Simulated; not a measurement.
Bulk crystal (SiO₂) after relaxation:

```
CELL_PARAMETERS angstrom
4.92074 0.00000 0.00000
-2.46037 4.26148 0.00000
0.00000 0.00000 5.41468
ATOMIC_POSITIONS crystal
Si 0.46886 0.00000 0.66667
Si 0.00000 0.46886 0.33333
Si 0.53114 0.53114 0.00000
O 0.26918 0.41321 0.21555
O 0.58679 0.85597 0.88221
O 0.14403 0.73082 0.54888
O 0.41321 0.26918 0.78445
O 0.85597 0.58679 0.11779
O 0.73082 0.14403 0.45112
```

Miller indices refer to the conventional cell of P3_221 (No. 154), a = 4.921 Å, b = 4.921 Å, c = 5.415 Å, α = 90.00°, β = 90.00°, γ = 120.00°. The bulk's gap is 6.60 eV.

The (100) slab of 18 planes, 10.5 Å thick with 15 Å of vacuum as cut; outer planes O (top) and O (bottom).

These are results of an electronic-structure code, DFT r2SCAN, scalar-relativistic, plane waves, PAW, not measurements. Cutoff 500 eV; k points 6×5×1 on the computed 24-atom cell (Γ-centred); Gaussian smearing, width 0.05 eV; no spin polarisation. The cell repeats along c with a dipole correction in the vacuum.

Results for the relaxed slab:

For the relaxed slab, the surface energy (mean of both faces) is 2.72 J/m², the gap of the slab on the mesh is 3.22 eV and the bulk valence band top under the vacuum level is 9.99 eV. The bulk conduction band bottom under the vacuum level is 3.39 eV.

Relaxation lowers the energy by 0.877 J/m² a face; the largest move is 0.612 Å.

| plane (bottom to top) | atoms | spacing to next, bulk (Å) | relaxed (Å) | change (%) | rumpling (Å) |
| --- | --- | --- | --- | --- | --- |
| 1 | O | 0.732 | 0.580 | -20.8 | 0.000 |
| 2 | SiO | 0.503 | 0.334 | -33.6 | 0.749 |
| 3 | SiO | 0.732 | 0.970 | +32.5 | 0.301 |
| 4 | O | 0.533 | 0.435 | -18.4 | 0.000 |
| 5 | O | 0.614 | 0.677 | +10.3 | 0.000 |
| 6 | Si | 0.614 | 0.664 | +8.1 | 0.000 |
| 7 | O | 0.533 | 0.453 | -15.0 | 0.000 |
| 8 | O | 0.732 | 0.822 | +12.2 | 0.000 |
| 9 | SiO | 0.503 | 0.427 | -15.1 | 0.195 |
| 10 | SiO | 0.732 | 0.822 | +12.2 | 0.195 |
| 11 | O | 0.533 | 0.453 | -15.0 | 0.000 |
| 12 | O | 0.614 | 0.664 | +8.1 | 0.000 |
| 13 | Si | 0.614 | 0.677 | +10.3 | 0.000 |
| 14 | O | 0.533 | 0.435 | -18.4 | 0.000 |
| 15 | O | 0.732 | 0.970 | +32.5 | 0.000 |
| 16 | SiO | 0.503 | 0.334 | -33.6 | 0.301 |
| 17 | SiO | 0.732 | 0.580 | -20.8 | 0.749 |
| 18 | O |  |  |  | 0.000 |

The gap is read on a mesh, which can miss the band edges, so it can be too wide. Gaps are read on the k points sampled, so a band crossing between them can be missed.

Wall-clock times, where recorded: r2SCAN cell relaxation (9 atoms), 26 s; r2SCAN single point (2 runs, 9 to 24 atoms), 19 s to 4.3 min each; r2SCAN relaxation (24 atoms), 42 min. They ran on 2 threads of Arm Neoverse V1 or Intel Xeon 6975P-C (Granite Rapids). Launch command: `dft run input.yaml --threads 2 --pin off --max-ram 5120MiB --backend cpu --events-out ev --progress --plain --runs-dir out`. This isn't a like-for-like benchmark. The hosts were shared, and the program was a development build.
